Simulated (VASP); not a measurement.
# ScAl (Pm-3m) in VASP: a series of runs

Runs on ScAl. Level: PBEsol. Tasks: single point.

Program: VASP 6.6.1. These are calculated values, not measurements. Logs are shortened: lines on timing, memory, paths and dates and some standing lists are left out, and cuts for length are marked.

### Step 1. The structure

It takes space group Pm-3m (No. 221, cubic). Conventional cell: a = 3.370 Å, b = 3.370 Å, c = 3.370 Å, α = 90.00°, β = 90.00°, γ = 90.00°. Sc (site symmetry m-3m) has 8 Al at 2.92 Å as nearest neighbours. Al (site symmetry m-3m) is surrounded by 8 Sc at 2.92 Å.

The cell comes from a database or a generator and needn't be the stable form of this composition.

### Step 2. Single point, PBEsol

Input file INCAR:

```
SYSTEM = ScAl
PREC     = Accurate       ! precision mode
ENCUT    = 400            ! plane-wave cutoff, eV
EDIFF    = 1E-6           ! SCF threshold, eV
ISMEAR   = 1              ! smearing method
SIGMA    = 0.2            ! smearing width, eV
LREAL    = .False.        ! projectors in reciprocal space
LASPH    = .True.         ! aspherical terms in the spheres
NELM     = 100            ! most SCF steps
ALGO     = Normal         ! electronic algorithm
ISIF     = 2              ! what is computed and relaxed
LWAVE    = .False.        ! write WAVECAR
LCHARG   = .False.        ! write CHGCAR
GGA      = PS             ! functional
ADDGRID  = .False.
```

Input file KPOINTS:

```
Automatic mesh
0
Gamma
  10 10 10
  0 0 0
```

Input file POSCAR:

```
ScAl
1.0
    3.3703489700      0.0000000000      0.0000000000
    0.0000000000      3.3703489700      0.0000000000
    0.0000000000      0.0000000000      3.3703489700
Sc Al
1 1
Direct
    0.5000000000      0.5000000000      0.5000000000
    0.0000000000      0.0000000000      0.0000000000
```

Potentials or basis: VASP PAW PBE potentials, release 64 (Sc_sv, Al).

Started as:

```console
> cat potpaw_PBE.64/Sc_sv/POTCAR potpaw_PBE.64/Al/POTCAR > POTCAR
> mpirun -np 1 vasp_std > vasp.out
```

OUTCAR:

```text
SYSTEM = ScAl
   PREC = Accurate
   ENCUT = 400
   EDIFF = 1E-6
   ISMEAR = 1
   LREAL = .False.
   LASPH = .True.
   NELM = 100
   ISIF = 2
   GGA = PS

 Found     56 irreducible k-points:

 Following reciprocal coordinates:
            Coordinates               Weight
  0.000000  0.000000  0.000000      1.000000
  0.100000  0.000000  0.000000      6.000000
  0.200000  0.000000  0.000000      6.000000
  0.300000  0.000000  0.000000      6.000000
  0.400000  0.000000  0.000000      6.000000
  0.500000  0.000000  0.000000      3.000000
   k-points           NKPTS =     56   k-points in BZ     NKDIM =     56   number of bands    NBANDS=     11
   number of dos      NEDOS =    301   number of ions     NIONS =      2
   total plane-waves  NPLWV =  13824
   dimension x,y,z NGX =    24 NGY =   24 NGZ =   24
   dimension x,y,z NGXF=    48 NGYF=   48 NGZF=   48
   ions per type =               1   1
   NGX,Y,Z   is equivalent  to a cutoff of  11.84, 11.84, 11.84 a.u.
   NGXF,Y,Z  is equivalent  to a cutoff of  23.68, 23.68, 23.68 a.u.
 SYSTEM =  ScAl
   PREC   = accura    normal or accurate (medium, high low for compatibility)
   ISTART =      0    job   : 0-new  1-cont  2-samecut
   ICHARG =      2    charge: 1-file 2-atom 10-const
   ISPIN  =      1    spin polarized calculation?
   LNONCOLLINEAR =      F non collinear calculations
   LSORBIT =      F    spin-orbit coupling
   LASPH  =      T    aspherical Exc in radial PAW
   ENCUT  =  400.0 eV  29.40 Ry    5.42 a.u.   5.50  5.50  5.50*2*pi/ulx,y,z
   NELM   =    100;   NELMIN=  2; NELMDL= -5     # of ELM steps
   EDIFF  = 0.1E-05   stopping-criterion for ELM
   LREAL  =      F    real-space projection
   EDIFFG = 0.1E-04   stopping-criterion for IOM
   NSW    =      0    number of steps for IOM
   IBRION =     -1    ionic relax: 0-MD 1-quasi-New 2-CG
   NFREE  =      0    steps in history (QN), initial steepest desc. (CG)
   ISIF   =      2    stress and relaxation
   ISYM   =      2    0-nonsym 1-usesym 2-fastsym
   POTIM  = 0.5000    time-step for ionic-motion
   TEBEG  =    0.0;   TEEND  =   0.0 temperature during run
   PSTRESS=    0.0 pullay stress
   NELECT =      14.0000    total number of electrons
   NUPDOWN=      -1.0000    fix difference up-down
   EMIN   =  10.00;   EMAX   =-10.00  energy-range for DOS
   EFERMI =   0.00;   METHOD = LEGACY
   ISMEAR =     1;   SIGMA  =   0.20  broadening in eV -4-tet -1-fermi 0-gaus
   EFERMI_NEDOS =   21; number of points for ismear=-14 and -15
   IALGO  =     38    algorithm
   IMIX   =      4    mixing-type and parameters
     AMIX     =   0.40;   BMIX     =  1.00
     AMIX_MAG =   1.60;   BMIX_MAG =  1.00
  volume/ion in A,a.u.               =      19.14       129.18
  Fermi-wavevector in a.u.,A,eV,Ry     =   1.170692  2.212287 18.647052  1.370520
  Thomas-Fermi vector in A             =   2.307147
   LORBIT       =      0    0 simple, 1 ext, 2 COOP (PROOUT), +10 PAW based schemes
   GGA     = PS    functional components
   LHFCALC =     F    Hartree Fock is set to
   AEXX    =    0.0000 exact exchange contribution
   IVDW    =     0    specifies the selected vdW correction
   LEPSILON=     F    determine dielectric tensor
   LRPA    =     F    only Hartree local field effects (RPA)
 non-spin polarized calculation
 Methfessel and Paxton  Order N= 1 SIGMA  =   0.20
  energy-cutoff  :      400.00
  volume of cell :       38.28
 maximum number of plane-waves:       739
 NGX is ok and might be reduce to    24
   NGX = 11   NGY = 11   NGZ = 11

 number of electron      13.9999999 magnetization

 Free energy of the ion-electron system (eV)
  ---------------------------------------------------
  ext. energy  EPLUGINS =         0.00000000
  ---------------------------------------------------
  free energy    TOTEN  =       -11.61894597 eV

  energy without entropy =      -11.62073077  energy(sigma->0) =      -11.61954090

 E-fermi :   5.9911     XC(G=0): -10.4076

 val. band max:        5.9687926729   @ k =   0.4000   0.1000   0.1000
 cond. band min:       5.9955294334   @ k =   0.4000   0.4000   0.0000
 fundamental gap:      0.0267367605
 Fermi energy:         5.9910581124

 k-point     1 :       0.0000    0.0000    0.0000
  band No.  band energies     occupation
      1     -43.2574      2.00000
      2     -21.9342      2.00000
      3     -21.9342      2.00000
      4     -21.9342      2.00000
      5      -2.4891      2.00000
      6       5.2958      2.00001
      7       5.2958      2.00001
      8       8.6778     -0.00000
      9       8.6778     -0.00000
     10       8.6778     -0.00000
     11       9.7061     -0.00000

 k-point     2 :       0.1000    0.0000    0.0000
  band No.  band energies     occupation
      1     -43.2557      2.00000
      2     -21.9519      2.00000
      3     -21.9326      2.00000
      4     -21.9326      2.00000
      5      -2.3460      2.00000
      6       5.1474      2.00000
      7       5.3682      2.00010
      8       8.2516     -0.00000
      9       8.2516     -0.00000
     10       8.6989     -0.00000
     11       9.3271     -0.00000

 k-point     3 :       0.2000    0.0000    0.0000
  band No.  band energies     occupation
      1     -43.2517      2.00000
      2     -21.9978      2.00000
      3     -21.9285      2.00000
      4     -21.9285      2.00000
      5      -1.9250      2.00000
      6       4.5506      2.00000
      7       5.5705      2.01131
      8       7.6481     -0.00000
      9       7.6481     -0.00000
     10       8.7551     -0.00000
     11       8.9420     -0.00000

 k-point     4 :       0.3000    0.0000    0.0000
  band No.  band energies     occupation
      1     -43.2470      2.00000
      2     -22.0541      2.00000
      3     -21.9235      2.00000
      4     -21.9235      2.00000
      5      -1.2522      2.00000
      6       3.4748      2.00000
      7       5.8533      1.91173
      8       7.1618     -0.00000
      9       7.1618     -0.00000
     10       8.8263     -0.00000
     11       9.1110     -0.00000

 k-point     5 :       0.4000    0.0000    0.0000
  band No.  band energies     occupation
      1     -43.2433      2.00000
      2     -22.0991      2.00000
      3     -21.9194      2.00000
      4     -21.9194      2.00000
      5      -0.3839      2.00000
      6       2.2403      2.00000
      7       6.1189      0.12643
      8       6.8525     -0.00000
      9       6.8525     -0.00000
     10       8.8853     -0.00000
     11       9.5499     -0.00000

 k-point     6 :       0.5000    0.0000    0.0000
  band No.  band energies     occupation
      1     -43.2417      2.00000
      2     -22.1162      2.00000
      3     -21.9178      2.00000
      4     -21.9178      2.00000
      5       0.3061      2.00000
      6       1.4111      2.00000
      7       6.2321     -0.07079
      8       6.7467     -0.00000
      9       6.7467     -0.00000
     10       8.9083     -0.00000
     11       9.7807     -0.00000

 [... further k-points ...]

------------------------ aborting loop because EDIFF is reached ----------------------------------------

  FORCE on cell =-STRESS in cart. coord.  units (eV):
  Direction    XX          YY          ZZ          XY          YZ          ZX
  --------------------------------------------------------------------------------------
  -------------------------------------------------------------------------------------
  Total       -0.3984298     -0.3984298     -0.3984298     -0.0000000      0.0000000      0.0000000
  in kB      -16.6739237    -16.6739237    -16.6739237     -0.0000000      0.0000000      0.0000000
  external PRESSURE =     -16.6739237 kB  Pullay stress =       0.0000000 kB

 VOLUME and BASIS-vectors are now :
 -----------------------------------------------------------------------------
  energy-cutoff  :      400.00
  volume of cell :       38.28
      direct lattice vectors                 reciprocal lattice vectors
     3.370348970  0.000000000  0.000000000     0.296705181  0.000000000  0.000000000
     0.000000000  3.370348970  0.000000000     0.000000000  0.296705181  0.000000000
     0.000000000  0.000000000  3.370348970     0.000000000  0.000000000  0.296705181

 POSITION                                       TOTAL-FORCE (eV/Angst)
 -----------------------------------------------------------------------------------
      1.68517      1.68517      1.68517         0.000000      0.000000      0.000000
      0.00000      0.00000      0.00000         0.000000      0.000000      0.000000
 -----------------------------------------------------------------------------------
    total drift:                                0.000000     -0.000000     -0.000000

  FREE ENERGIE OF THE ION-ELECTRON SYSTEM (eV)
  ---------------------------------------------------
  free  energy   TOTEN  =       -11.6189459660 eV

  energy  without entropy=      -11.6207307750  energy(sigma->0) =      -11.61954090
```

Wall time 6.5 s (1 thread of Intel Xeon Platinum 8488C (Sapphire Rapids), shared host); peak memory 0.14 GiB.

These settings aren't checked as converged: the numbers below hold their error.

Results:

| Property | Result |
| --- | --- |
| Free energy | -11.6189 eV |
| Pressure | -1.7 GPa |
| Band gap on the k mesh | none (metal or under the smearing width) |

Caveat: the PAW data sets were made with another functional, which shifts forces and pressure a little.

### Step 3. Single point, PBEsol

Changes to INCAR since step 2:

```diff
@@ -2,3 +2,3 @@
 PREC     = Accurate       ! precision mode
-ENCUT    = 400            ! plane-wave cutoff, eV
+ENCUT    = 900            ! plane-wave cutoff, eV
 EDIFF    = 1E-6           ! SCF threshold, eV
```

Input file KPOINTS:

```
Automatic mesh
0
Gamma
  7 7 7
  0 0 0
```

POSCAR is that of step 2.

Potentials or basis: VASP PAW PBE potentials, release 64 (Sc_sv, Al).

Started as:

```console
> cat potpaw_PBE.64/Sc_sv/POTCAR potpaw_PBE.64/Al/POTCAR > POTCAR
> mpirun -np 1 vasp_std > vasp.out
```

It took 10 s on 1 thread of Intel Xeon Platinum 8488C (Sapphire Rapids), shared host; peak memory 0.21 GiB.

The run converged, but some of its settings lie outside the range that counts as converged, so its numbers aren't taken as properties of the crystal.

Results:

```yaml
Free_energy: -11.6114 eV
Pressure: -1.7 GPa
Band_gap_on_the_k_mesh: none (metal or under the smearing width)
```

Caveat: the PAW data sets were made with another functional, which shifts forces and pressure a little.

### Step 4. Single point, PBEsol

Changes to INCAR since step 3:

```diff
@@ -2,3 +2,3 @@
 PREC     = Accurate       ! precision mode
-ENCUT    = 900            ! plane-wave cutoff, eV
+ENCUT    = 450            ! plane-wave cutoff, eV
 EDIFF    = 1E-6           ! SCF threshold, eV
```

Input file KPOINTS:

```
Automatic mesh
0
Gamma
  10 10 10
  0 0 0
```

POSCAR is that of step 3.

Started as:

```console
> cat potpaw_PBE.64/Sc_sv/POTCAR potpaw_PBE.64/Al/POTCAR > POTCAR
> mpirun -np 1 vasp_std > vasp.out
```

Run time: 6.6 s. Hardware: 1 thread of Intel Xeon Platinum 8488C (Sapphire Rapids), shared host; peak memory 0.14 GiB.

These settings aren't checked as converged: the numbers below hold their error.

Results:

```
Free energy            : -11.6190 eV
Pressure               : -1.6 GPa
Band gap on the k mesh : none (metal or under the smearing width)
```

Caveat: the PAW data sets were made with another functional, which shifts forces and pressure a little.

### Step 5. The reference run

An earlier run on the cell as given: functional PBE; potentials or basis VASP PAW PBE potentials, release 64 (Sc_sv, Al); cutoff 520 eV; k mesh 8 × 8 × 8; occupations fermi-dirac, width 0.05 eV; no spin polarisation.

- Pressure: 0.7 GPa
- Band gap on the k mesh: none (metal or under the smearing width)
